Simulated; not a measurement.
**WN₂: a line through a two-coordinate scan**

One table from this session's results is given with a row withheld; the runs are named, their logs left out.

Program: an electronic-structure code. Level of theory: DFT PBEsol+D3(BJ), scalar-relativistic, plane waves, PAW. These are calculated values, not measurements.

16 further runs of the same task are left out: 16 set aside as unsound or not needed.

### The system as given

The structure is trigonal, space group R-3m (No. 166). The conventional cell has a = 2.983 Å, b = 2.983 Å, c = 13.801 Å, α = 90.00°, β = 90.00°, γ = 120.00°. W (site symmetry -3m) has 6 N at 2.01 Å as nearest neighbours. Around N (site symmetry 3m) lie 3 W at 2.01 Å.

Structure file:

```
CELL_PARAMETERS angstrom
1.49135 0.86103 4.60024
-1.49135 0.86103 4.60024
0.00000 -1.72207 4.60024
ATOMIC_POSITIONS crystal
W 0.00000 0.00000 0.00000
N 0.25819 0.25819 0.25819
N 0.74181 0.74181 0.74181
```

This cell was relaxed beforehand with the same method: volume 11.81 Å³/atom, gap on the mesh none (metal).

### What is varied

The energy is mapped over two homogeneous strains (x along [1 0 0], y along [1 2 0], z along [0 0 1] of the conventional cell).

The axes are (1) strain +e along x and -e along y: 7 values from −7.00 %; (2) strain +e along z and -e/2 along x and y: 7 values from −4.00 %.

Nothing else is relaxed (fractional coordinates fixed). Energies count from the relaxed crystal. Points are written as (first, second).

Set-up of the first run:

The input, input.yaml:

```yaml
crystal:
  lattice:
    - [1.5112638123, 0.8725285688, 4.477411319]
    - [-1.5112638123, 0.8725285688, 4.477411319]
    - [0.0, -1.7450571377, 4.4774113189]
  atoms:
    - { symbol: W, position: [0.0, 0.0, 0.0] }
    - { symbol: "N", position: [0.2581856177, 0.2581856177, 0.2581856177] }
    - { symbol: "N", position: [0.7418143823, 0.7418143823, 0.7418143823] }
basis:
  ecutwfc: 520.0
kpoints:
  mp_grid: { grid: [15, 15, 15] }
hamiltonian:
  xc: pbesol
  dispersion: d3bj
scf:
  occupations: { method: gaussian, width: 0.15 }
output:
  forces: true
  stress: true
  eigenvalues: true
```

Run with:

```bash
> dft run input.yaml --threads 1 --pin off --max-ram 2048MiB --backend cpu --events-out ev --progress --plain --runs-dir out
```

Among the steps run: Point (0.00 %, −2.67 %); Point (0.00 %, −1.33 %); The run at (0.00 %, 1.33 %); The run at (0.00 %, 2.67 %); Point (0.00 %, 4.00 %).

One of the session's tables, all rows but one given; the rest of the session is left out.

```
strain +e along z and -e/2 along x and y (%)  energy (meV/atom)  slope (meV/atom per %)  pressure (GPa)  band gap on the k-mesh (eV)  largest force on an atom (eV/Å)
                                       −4.00                 18                    −8.8            −5.1                         0.00                             0.18
                                       −2.67                  8                    −6.0            −3.5                         0.00                             0.12
                                       −1.33                2.0                    −3.0            −1.8                         0.00                             0.06
                                        0.00                  0                     0.1             0.0                         0.00                             0.00
                                        1.33                2.2                     3.3             1.9                         0.11                             0.07
                                        2.67                  ?                       ?               ?                            ?                                ?
                                        4.00                 20                    10.3             6.0                         0.22                             0.21
```

**Question.** Estimate the row for strain +e along z and -e/2 along x and y (%) = 2.67.

Worked estimate for «energy (meV/atom)». A straight line through the neighbours (1.33, 2.2) and (4.00, 20) gives 2.2 + (20 − 2.2) × (2.67 − 1.33) / (4.00 − 1.33) = 11; a parabola fitted to 3 rows on both sides gives 9.

**Answer.** energy (meV/atom): 9; slope (meV/atom per %): 6.8; pressure (GPa): 3.9; band gap on the k-mesh (eV): 0.16; largest force on an atom (eV/Å): 0.14. In «energy (meV/atom)» the line misses by +2 and the parabola by +0.

Energies count from the relaxed crystal. Rows without a step come from runs not printed here or follow by symmetry. Slopes come from the forces (and the stress, where the cell changes), not from differences of energies.

To keep in mind: This is one cut through a surface in two coordinates; it holds the lowest point sampled, which need not be a minimum.

Time and hardware: 6 timed runs behind this (inputs of 3 atoms) needed 6.3 s to 13 min of wall time each (median 6.4 s), on one thread of Intel Xeon 6975P-C (Granite Rapids). Of these: PBEsol+D3(BJ) single point (4 runs), 6.3 to 6.4 s each; PBEsol+D3(BJ) cell relaxation, 49 s. Each time covers all that its run computed. The hosts were shared, and the program was a development build.
